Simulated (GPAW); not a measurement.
# GaAs (F-43m) in GPAW: single point with PBE

Aim: the single point of GaAs with PBE.

Everything below comes from runs of GPAW 26.7.0. Logs are shortened: lines on timing, memory, paths and dates and some standing lists are left out, and cuts for length are marked. The log counts tension as positive stress, the text compression.

## (1) The crystal as given

The structure is cubic, space group F-43m (No. 216). Conventional cell: a = 5.654 Å, b = 5.654 Å, c = 5.654 Å, α = 90.00°, β = 90.00°, γ = 90.00°. As (site symmetry -43m) has 4 Ga at 2.45 Å as nearest neighbours. Ga (site symmetry -43m) has 4 As at 2.45 Å as nearest neighbours.

## (2) Single point, PBE

run.py reads:

```python
from ase import Atoms
from ase.dft.bandgap import bandgap
from ase.io import write
from ase.units import GPa
from gpaw import GPAW, PW

atoms = Atoms(['As', 'Ga'],
              cell=[[0.0, 2.82685, 2.82685],
                    [2.82685, 0.0, 2.82685],
                    [2.82685, 2.82685, 0.0]],
              scaled_positions=[[0.75, 0.75, 0.75],
                                [0.0, 0.0, 0.0]],
              pbc=True)

calc = GPAW(mode=PW(450),
            xc='PBE',
            kpts={'size': (7, 7, 7), 'gamma': True},
            occupations={'name': 'fermi-dirac', 'width': 0.05},
            nbands=11,
            maxiter=120,
            txt='gpaw.txt')
atoms.calc = calc
energy = atoms.get_potential_energy()
forces = atoms.get_forces()
stress = atoms.get_stress()
calc.write('gs.gpw')
write('result.traj', atoms)
print(f'Energy: {energy:.6f} eV')
print('Forces (eV/A):')
print(forces.round(4))
print('Stress (GPa):', (stress / GPa).round(3))
print('Fermi level:', round(calc.get_fermi_level(), 4), 'eV')
print(f'Gap: {bandgap(calc)[0]:.4f} eV, direct: {bandgap(calc, direct=True)[0]:.4f} eV')
```

Potentials or basis: GPAW PAW data sets (gpaw-data 1.2.1), pw.

Run with:

```sh
OMP_NUM_THREADS=1 python run.py
```

gpaw.txt:

```text
__  _  _
 | _ |_)|_||  |
 |__||  | ||/\| - 26.7.0

Input parameters:
  mode=PW(ecut=450.00000000000006),
  kpts=MonkhorstPack(size=(7, 7, 7), gamma=True),
  maxiter=120,
  nbands=11,
  occupations=Occupations(name='fermi-dirac', width=0.05),
  xc=XC(name='PBE')

Diagonalizing LCAO Hamiltonian
Converting LCAO to pw mode

                    As

       Ga

Atoms  # Å, Bohr magnetons
|   | symbol |        x |        y |        z |    initial magnetic moments |
|---|--------|----------|----------|----------|-----------------------------|
| 0 |     As | 4.240275 | 4.240275 | 4.240275 | ( 0.0000,  0.0000,  0.0000) |
| 1 |     Ga | 0.000000 | 0.000000 | 0.000000 | ( 0.0000,  0.0000,  0.0000) |

Unit cell  # Å
| periodic |        x |        y |        z |  lengths |    angles |
|----------|----------|----------|----------|----------|-----------|
|      yes | 0.000000 | 2.826850 | 2.826850 | 3.997770 | 60.000000 |
|      yes | 2.826850 | 0.000000 | 2.826850 | 3.997770 | 60.000000 |
|      yes | 2.826850 | 2.826850 | 0.000000 | 3.997770 | 60.000000 |

Number of symmetries: 24
Symmetry operations  # r_c * U_cc + t_c -> r_c
|    | kind |            matrix            |
|----|------|------------------------------|
|  0 |  E   |  1, 0, 0,  0, 1, 0,  0, 0, 1 |
|  1 |  σ   |  1, 0, 0,  0, 0, 1,  0, 1, 0 |
|  2 |  σ   |  1, 0,-1,  0, 1,-1,  0, 0,-1 |
|  3 |  C3  |  1, 0,-1,  0, 0,-1,  0, 1,-1 |
|  4 |  C3  |  1,-1, 0,  0,-1, 1,  0,-1, 0 |
|  5 |  σ   |  1,-1, 0,  0,-1, 0,  0,-1, 1 |
|  6 |  σ   |  0, 1, 0,  1, 0, 0,  0, 0, 1 |
|  7 |  C3  |  0, 1, 0,  0, 0, 1,  1, 0, 0 |
|  8 |  C2  |  0, 1,-1,  1, 0,-1,  0, 0,-1 |
|  9 |  S4  |  0, 1,-1,  0, 0,-1,  1, 0,-1 |
| 10 |  C3  |  0, 0, 1,  1, 0, 0,  0, 1, 0 |
| 11 |  σ   |  0, 0, 1,  0, 1, 0,  1, 0, 0 |
| 12 |  S4  |  0, 0,-1,  1, 0,-1,  0, 1,-1 |
| 13 |  C3  |  0, 0,-1,  0, 1,-1,  1, 0,-1 |
| 14 |  S4  |  0,-1, 1,  1,-1, 0,  0,-1, 0 |
| 15 |  C2  |  0,-1, 1,  0,-1, 0,  1,-1, 0 |
| 16 |  C3  |  0,-1, 0,  1,-1, 0,  0,-1, 1 |
| 17 |  S4  |  0,-1, 0,  0,-1, 1,  1,-1, 0 |
| 18 |  S4  | -1, 1, 0, -1, 0, 1, -1, 0, 0 |
| 19 |  C3  | -1, 1, 0, -1, 0, 0, -1, 0, 1 |
| 20 |  C3  | -1, 0, 1, -1, 1, 0, -1, 0, 0 |
| 21 |  S4  | -1, 0, 1, -1, 0, 0, -1, 1, 0 |
| 22 |  σ   | -1, 0, 0, -1, 1, 0, -1, 0, 1 |
| 23 |  C2  | -1, 0, 0, -1, 0, 1, -1, 1, 0 |

BZ-sampling:
  Number of BZ points: 343
  Number of IBZ points: 20

  Monkhorst-Pack size: [7, 7, 7]
  Monkhorst-Pack shift: [0, 0, 0]

K-points  # in reciprocal-cell coordinates
|     |                                coordinates |     weight |
|-----|--------------------------------------------|------------|
|   0 | (  0.00000000,   0.00000000,   0.00000000) | 0.00291545 |
|   1 | (  0.14285714,   0.14285714,   0.00000000) | 0.01749271 |
|   2 | (  0.14285714,   0.14285714,   0.14285714) | 0.02332362 |
|   3 | (  0.28571429,   0.14285714,   0.14285714) | 0.03498542 |
|   4 | (  0.28571429,   0.28571429,   0.00000000) | 0.01749271 |
|   5 | (  0.28571429,   0.28571429,   0.14285714) | 0.06997085 |
|   6 | (  0.28571429,   0.28571429,   0.28571429) | 0.02332362 |
|   7 | (  0.42857143,  -0.28571429,  -0.28571429) | 0.03498542 |
|   8 | (  0.42857143,   0.28571429,  -0.42857143) | 0.13994169 |
|   9 | (  0.42857143,   0.28571429,  -0.28571429) | 0.06997085 |
| ... |                                            |            |
|  19 | (  0.42857143,   0.42857143,   0.42857143) | 0.02332362 |

Plane wave coefficients: 990
Cutoff: 450.00000000000006 eV

Spin-components: 1 (collinear spins)
Bands:           11
Projectors:      10
Spin-degeneracy: 2
Datatype:        complex128

Parallelization:
  kpt:    1
  domain: 1
  band:   1

Density:
  Valence electrons: 8.0
  Components: 1
  Grid points: [20 20 20]
  Charge: 0.0  # |e|

Potential:
  Grid points: [20 20 20]

species:
  As:
    name:    Arsenic
    Z:       33.0
    valence: 5
    core:    28
    charge:  0.0  # [|e|]
    compensation charges:
      type: gauss
      rc: 0.33  # [Å]
      lmax: 2
    cutoffs:
      filter: 1.87  # [Å]
      core: 2.96  # [Å]
    projectors
    | kind |    occ | energy [eV] | rcut [Å] |
    |------|--------|-------------|----------|
    |   4s |  2.000 |     -14.487 |    1.058 |
    |   4p |  3.000 |      -5.196 |    1.058 |
    |    s |        |      12.725 |    1.058 |
    |    p |        |      22.016 |    1.058 |
    |    d |        |       0.000 |    1.058 |

    Using partial waves for As as LCAO basis

  Ga:
    name:    Gallium
    Z:       31.0
    valence: 3
    core:    28
    charge:  0.0  # [|e|]
    compensation charges:
      type: gauss
      rc: 0.37  # [Å]
      lmax: 2
    cutoffs:
      filter: 2.06  # [Å]
      core: 4.17  # [Å]
    projectors
    | kind |    occ | energy [eV] | rcut [Å] |
    |------|--------|-------------|----------|
    |   4s |  2.000 |      -8.945 |    1.164 |
    |   4p |  1.000 |      -2.580 |    1.164 |
    |    s |        |      18.266 |    1.164 |
    |    p |        |      24.631 |    1.164 |
    |    d |        |       0.000 |    1.164 |

    Using partial waves for Ga as LCAO basis

Reference energy: -114387.645129  # eV

eigensolver:
  PPCG
  Converge bands: occupied
  niter=2

density mixing:
  MSR1-Mixer
  Pratt-step length: 0.05
  Maximum mixing coefficient: 0.75
  Old densities: 10
  SVD Regularization: 0.005
  Good broyden scale: 1.0
  Trust region scale: 1.0
  Backstep threshold: 4.0
  History deletion threshold: 6.0
  Fourier metric: weight=20.0, sigma=0.015

occupation numbers:
  Fermi-Dirac:
    width: 0.0500  # eV

poisson solver:
  ecut: 3600.0000000000005  # eV

xc functional:
  name: PBE with 2 nearest neighbor stencil

convergence criteria:
- Maximum [total energy] change in last 3 cyles: 0.0005 eV / valence electron
- Maximum integral of absolute [dens]ity change: 0.0001 electrons / valence electron
- Maximum integral of absolute [eigenst]ate change: 4e-08 eV^2 / valence electron
maximum number of iterations: 120

SCF iterations
|iter     | |      energy | eigst |  dens |
|---------|-|-------------|-------|-------|
|iter:   1| |   -8.311570 | -0.66 |       |
|iter:   2| |   -8.294088 | -3.04 | -0.89 |
|iter:   3| |   -8.220691 | -2.22 | -0.92 |
|iter:   4| |   -8.222475 | -3.80 | -1.52 |
|iter:   5| |   -8.222728c| -4.71 | -2.05 |
|iter:   6| |   -8.222745c| -6.04 | -2.81 |
|iter:   7| |   -8.222745c| -7.49c| -3.55 |
|iter:   8| |   -8.222745c| -8.55c| -4.10c|

Converged in 8 steps
Energy contributions relative to reference atoms: (reference = -114387.645129)

Energy contributions:
  Kinetic:          26.956231
  Coulomb:         -23.833505
  Zero:              0.018972
  External:          0.000000
  Xc:              -11.364434
  Entropy:          -0.000020
  Spinorbit:         0.000000
  ----------------------------
  Free energy:      -8.222755
  Extrapolated:     -8.222745

dipole moment: (-10.949617, -10.949617, -10.949617)  # |e|*Ang

Fermi level: 5.245
Eigenvalues  # (at kpt = [0.000, 0.000, 0.000])
| band index |      eig [eV] | occ [0-2] |
|------------|---------------|-----------|
|          0 |        -7.773 |     2.000 |
|          1 |         4.924 |     1.997 |
|          2 |         4.924 |     1.997 |
|          3 |         4.924 |     1.997 |
|          4 |         5.510 |     0.010 |
|          5 |         8.695 |     0.000 |
|          6 |         8.695 |     0.000 |
|          7 |         8.695 |     0.000 |
|          8 |        12.579 |     0.000 |
|          9 |        15.010 |     0.000 |
|         10 |        15.010 |     0.000 |

Gap: 0.586 eV
Transition (v -> c):
  (s=0, k=0, n=3, [0.00, 0.00, 0.00]) -> (s=0, k=0, n=4, [0.00, 0.00, 0.00])
No difference between direct/indirect transitions

Forces  # eV/Ang
|        x |        y |        z |
|----------|----------|----------|
| -0.00000 |  0.00000 | -0.00000 |  # As   0
|  0.00000 | -0.00000 | -0.00000 |  # Ga   1

Stress tensor  # eV/Ang^3
|         x |         y |         z |
|-----------|-----------|-----------|
| -0.027015 |  0.000000 |  0.000000 |
|  0.000000 | -0.027015 |  0.000000 |
|  0.000000 |  0.000000 | -0.027015 |

# Writing to gs.gpw (mode='')
```

It took 5.8 s on 1 thread of Intel Xeon Platinum 8259CL at 2.50GHz (Skylake/Cascade Lake), shared host; peak memory 0.13 GiB.

What came out:

```
Free energy            : -8.2228 eV
Pressure               : 4.3 GPa
Band gap on the k mesh : 0.59 eV, direct
```

Caveat: the cutoff is short for stress and forces, so pressures can be off by a GPa or more; an odd mesh through Γ misses points on the zone boundary, where band edges often lie.

## (3) Against experiment

Step 2. The gap isn't set beside the deposited one, since this odd mesh misses points on the zone boundary.
